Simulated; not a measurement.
# SrLaAlO4: the cell at several levels of theory

An exercise on one series of results from a longer session: the logs are not shown, and one member is left open.

Program: an electronic-structure code. PAW datasets, plane waves, zero pressure. The values are computed, spin-unpolarised, and not measurements.

### Starting point

The symmetry is I4mm (No. 107, tetragonal); a = 3.802 Å, c = 12.573 Å in the conventional setting, 12.98 Å³ an atom. Around Sr lie 9 O at 2.48–2.70 Å; around La lie 9 O at 2.44–2.70 Å; around Al lie 6 O at 1.90–2.07 Å; around O lie 1 Al at 2.07 Å and 1 Sr at 2.48 Å and 4 La at 2.70 Å; around O lie 1 Al at 2.01 Å and 1 La at 2.44 Å and 4 Sr at 2.70 Å.

The structure in full:

```xyz
7
Lattice="-1.9009 1.9009 6.2863 1.9009 -1.9009 6.2863 1.9009 1.9009 -6.2863" Properties=species:S:1:pos:R:3 pbc="T T T"
Sr    0.0000    0.0000    8.0738
La    0.0000    0.0000    4.5021
Al    0.0000    0.0000    0.0550
O     0.0000    0.0000   10.5534
O     0.0000    0.0000    2.0654
O     0.0000    1.9009    6.2340
O     1.9009    0.0000    6.2340
```

Set-up of the first run:

Input file input.yaml:

```yaml
crystal:
  lattice:
    - [-1.900861, 1.900861, 6.286267]
    - [1.900861, -1.900861, 6.286267]
    - [1.900861, 1.900861, -6.286267]
  atoms:
    - { symbol: Sr, position: [0.642178, 0.642178, 0.0] }
    - { symbol: La, position: [0.358092, 0.358092, 0.0] }
    - { symbol: Al, position: [0.004376, 0.004376, 0.0] }
    - { symbol: O, position: [0.8394, 0.8394, 0.0] }
    - { symbol: O, position: [0.164277, 0.164277, 0.0] }
    - { symbol: O, position: [0.995839, 0.495839, 0.5] }
    - { symbol: O, position: [0.495839, 0.995839, 0.5] }
kpoints:
  mp_grid: { grid: [8, 8, 8] }
hamiltonian:
  xc: pbe
scf:
  occupations: { method: fermi_dirac, width: 0.02 }
relax:
  f_tol: 0.005
  cell: {}
```

On the command line:

```console
dft run input.yaml --threads 2 --pin off --max-ram 29491MiB --backend cpu --events-out ev --progress --plain --runs-dir out
```

Steps of the session up to this table: Relaxation with PBE; r2SCAN: cell and atoms; Relaxing with PBEsol; Relaxing with LDA.

One of the session's tables, all rows but one given; the rest of the session is left out.

```
 level  a (Å)   c (Å)  volume (Å³/atom)
   PBE  3.797  12.560            12.933
r2SCAN      ?       ?                 ?
PBEsol  3.753  12.413            12.489
   LDA  3.715  12.312            12.139
```

Q: Estimate the row for r2SCAN from the others.

The run gave: a (Å): 3.766; c (Å): 12.510; volume (Å³/atom): 12.673. In the column «a (Å)» it lies between PBEsol (3.753) and PBE (3.797).

LDA gives the smallest cell and PBE the largest; they differ by 6.5 % in volume, a mean of 2.1 % in length.

Wall times with 7 atoms in the input: PBE relaxation, 44 s; LDA relaxation, 66 s; PBEsol relaxation, 71 s; r2SCAN relaxation, 1.7 min. They ran on 2 threads of AMD EPYC 7R13 (Zen 3). This isn't a like-for-like benchmark. The hosts were shared, so the times are rough. The program was a development build.
